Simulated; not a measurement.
## NaVS2 under changes of volume

One of the cells (18.240 Å³/atom); the others are scaled copies at fixed shape and fractional positions:

```
V S Na
1.0
     3.54919    0.00000    0.00000
    -1.77460    3.07369    0.00000
     0.00000    0.00000    6.68805
V S Na
1 2 1
Direct
  0.00000 0.00000 0.00000
  0.33333 0.66667 0.20204
  0.66667 0.33333 0.79796
  0.00000 0.00000 0.50000
```

The cell comes from a database or a generator and needn't be the stable form of this composition.

| Property | Result |
| --- | --- |
| Program | unnamed code |
| Functional | PBE |
| Potentials or basis | built-in PAW |
| Cutoff | 420 eV (not typed: the program's choice for these potentials) |
| k mesh | 9 × 9 × 4 |
| Occupations | fermi-dirac, width 0.05 eV |
| Spin | collinear spin, ferromagnetic start |
| Starting moments | [2.0, 0.0, 0.0, 0.0] μB |

```tsv
volume (Å³/atom)	energy over the lowest point (meV/atom)	pressure (GPa)	largest force (eV/Å)
17.146	19.50	5.8	0.472
17.511	8.80	3.8	0.314
17.875	2.45	2.0	0.168
18.240	0.00	0.3	0.033
18.605	1.07	-1.1	0.092
18.970	?	?	?
19.335	12.36	-3.6	0.314
```

Q: What does the run at 18.970 Å³/atom give?

A: Energy over the lowest point 5.29 meV/atom; pressure -2.5 GPa; largest force 0.208 eV/Å.

Worked out: A Birch-Murnaghan fit of order 3 (a polynomial in V^(-2/3)) to the other rows has its minimum at 18.31 Å³/atom with B0 = V·E''(V) = 76 GPa and B' = 4.3 at fixed shape and positions, which overstates the stiffness. It gives 5.29 meV/atom at 18.970 Å³/atom, against the run's 5.29, and -dE/dV = -2.5 GPa, against -2.5.

Energies are extrapolated to zero smearing.

Timing: 7 timed runs behind this (PBE single point; inputs of 4 atoms) took 4.5 to 5.9 s of wall time each (median 4.8 s), on 2 threads of Arm Neoverse V2. Launch command: `dft run input.yaml --threads 2 --pin off --max-ram 5120MiB --backend cpu --events-out ev --progress --plain --runs-dir out`. The hosts were shared with other jobs. The program was a development build.
